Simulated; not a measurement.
# NaI: the effect of functional

The system is NaI.

```
I Na
1.0
     0.00000    3.23640    3.23640
     3.23640    0.00000    3.23640
     3.23640    3.23640    0.00000
I Na
1 1
Cartesian
  3.2364 3.2364 3.2364
  0.0000 0.0000 0.0000
```

Alike in all runs:

| Property | Result |
| --- | --- |
| Program | unnamed code |
| Task | band structure |
| Potentials or basis | all-electron LAPW, scalar-relativistic |
| Cutoff | 133 eV (chosen from the basis error) |
| Basis error allowed | 0.001 eV/atom |
| k mesh | 7 × 7 × 7 |
| Occupations | fermi-dirac, width 0.05 eV |
| Spin | no spin polarisation |

```tsv
functional	gap on the mesh (eV)	pressure (GPa)
LDA	?	?
PBEsol	3.51	-0.5
r2SCAN	4.43	-0.1
```

Task: What does the run with functional LDA give?

Result: gap on the mesh 3.33 eV; pressure -1.6 GPa.

Caveats: spin-orbit coupling is left out, which moves the levels of the heavy elements.

Runs at the PBE level aren't shown here.

Wall times with 2 atoms in the input: LDA band structure, 6.4 s; PBEsol band structure, 6.7 s; r2SCAN band structure, 8.4 s. They ran on one thread of Arm Neoverse V1. Each time covers all that its run computed. The hosts were shared, and the program was a development build.
